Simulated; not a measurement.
# NaBH₄: Quadrupolar parameters

The cell is a computed structure from the Materials Project (it need not be an observed phase), atoms as given.

```cif
data_structure
_symmetry_space_group_name_H-M 'P 1'
_symmetry_Int_Tables_number 1
_cell_length_a 4.3191
_cell_length_b 4.3191
_cell_length_c 5.7569
_cell_angle_alpha 90.000
_cell_angle_beta 90.000
_cell_angle_gamma 90.000
_cell_volume 107.39
loop_
_atom_site_label
_atom_site_type_symbol
_atom_site_fract_x
_atom_site_fract_y
_atom_site_fract_z
_atom_site_occupancy
Na1 Na 0.50000 0.50000 0.50000 1
Na2 Na 0.00000 0.00000 0.00000 1
B3 B 0.50000 0.50000 0.00000 1
B4 B 0.00000 0.00000 0.50000 1
H5 H 0.26951 0.51900 0.87840 1
H6 H 0.76951 0.98100 0.62160 1
H7 H 0.73049 0.48100 0.87840 1
H8 H 0.23049 0.01900 0.62160 1
H9 H 0.51900 0.73049 0.12160 1
H10 H 0.98100 0.23049 0.37840 1
H11 H 0.48100 0.26951 0.12160 1
H12 H 0.01900 0.76951 0.37840 1
```

Atom numbers follow the list; atoms alike are taken as one site, whose name carries the number of the first.

Level of theory: DFT, r2SCAN, plane waves and PAW, scalar-relativistic, 500 eV cutoff, Γ-centred 7×7×5 k-points, Fermi–Dirac smearing 0.02 eV.

Conventions: |V_zz| ≥ |V_yy| ≥ |V_xx|, η = (V_xx − V_yy)/V_zz, C_Q = eQV_zz/h.

²³Na: I = 3/2, Q = 104.0 mb; ¹⁰B: I = 3, Q = 84.59 mb; ²H: I = 1, Q = 2.858 mb. Quadrupole moments are those of Pyykkö's year-2017 table.

```json
{"site": "Na", "atoms (order as listed)": "1, 2", "first shell": "12 H at 2.40–2.62 Å", "V_zz (10²¹ V/m²)": "-0.52", "η": "0.00", "C_Q (MHz)": "-1.31"}
{"site": "B", "atoms (order as listed)": "3, 4", "first shell": "4 H at 1.22 Å", "V_zz (10²¹ V/m²)": "<0.005", "η": "–", "C_Q (MHz)": "≈0"}
{"site": "H", "atoms (order as listed)": "5, 6, 7, 8, 9, 10, …", "first shell": "1 B at 1.22 Å", "V_zz (10²¹ V/m²)": "1.79", "η": "0.03", "C_Q (MHz)": "0.124"}
```

An axis of threefold or higher order runs through Na, so V_zz lies along it and η is zero. At H V_zz points along its bond to B (within 1°).

The lattice is static: at room temperature BH₄ may turn and average the couplings of its hydrogen.

Time and hardware: the run behind this (12 atoms in its input) took 23 s of wall time on one thread of Arm Neoverse V1. Launch command: `dft run input.yaml --threads 1 --pin off --max-ram 2560MiB --backend cpu --events-out ev --progress --plain --runs-dir out`. The host was shared, so the time is rough. The program was a development build.
